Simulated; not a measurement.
**TiSi under changes of volume**

One of the cells (14.630 Å³/atom); the others are scaled copies at fixed shape and fractional positions:

```
Ti Si
1.0
     1.81618   -2.11762    0.00000
     1.81618    2.11762    0.00000
     0.00000    0.00000    3.80393
Ti Si
1 1
Direct
  0.50000 0.50000 0.00000
  0.00000 0.00000 0.50000
```

The cell comes from a database or a generator and needn't be the stable form of this composition.

* Program: an electronic-structure code
* Functional: PBE
* Potentials or basis: SPMS NC
* Cutoff: 707 eV (not typed: the program's choice for these potentials)
* k mesh: 10 × 10 × 7
* Occupations: fermi-dirac, width 0.05 eV
* Spin: no spin polarisation

```tsv
volume (Å³/atom)	energy over the lowest point (meV/atom)	pressure (GPa)
13.752	25.17	9.6
14.045	?	?
14.337	2.65	2.9
14.630	0.00	0.0
14.922	2.39	-2.6
15.215	9.33	-4.9
15.508	20.36	-7.1
```

What does the run at 14.045 Å³/atom give?

Energy over the lowest point 10.85 meV/atom; pressure 6.1 GPa.

Worked out: A Birch-Murnaghan fit of order 3 (a polynomial in V^(-2/3)) to the other rows has its minimum at 14.63 Å³/atom with B0 = V·E''(V) = 137 GPa and B' = 4.1 at fixed shape and positions, which overstates the stiffness. It gives 10.81 meV/atom at 14.045 Å³/atom, against the run's 10.85, and -dE/dV = 6.1 GPa, against 6.1.

Energies are extrapolated to zero smearing.

Time and hardware: 7 timed runs behind this (PBE single point; inputs of 2 atoms) took 2.3 to 4 s of wall time each (median 2.7 s), on 2 threads of Arm Neoverse V1. Launch command: `dft run input.yaml --threads 2 --pin off --max-ram 5632MiB --backend cpu --events-out ev --progress --plain --runs-dir out`. The hosts were shared, and the program was a development build.
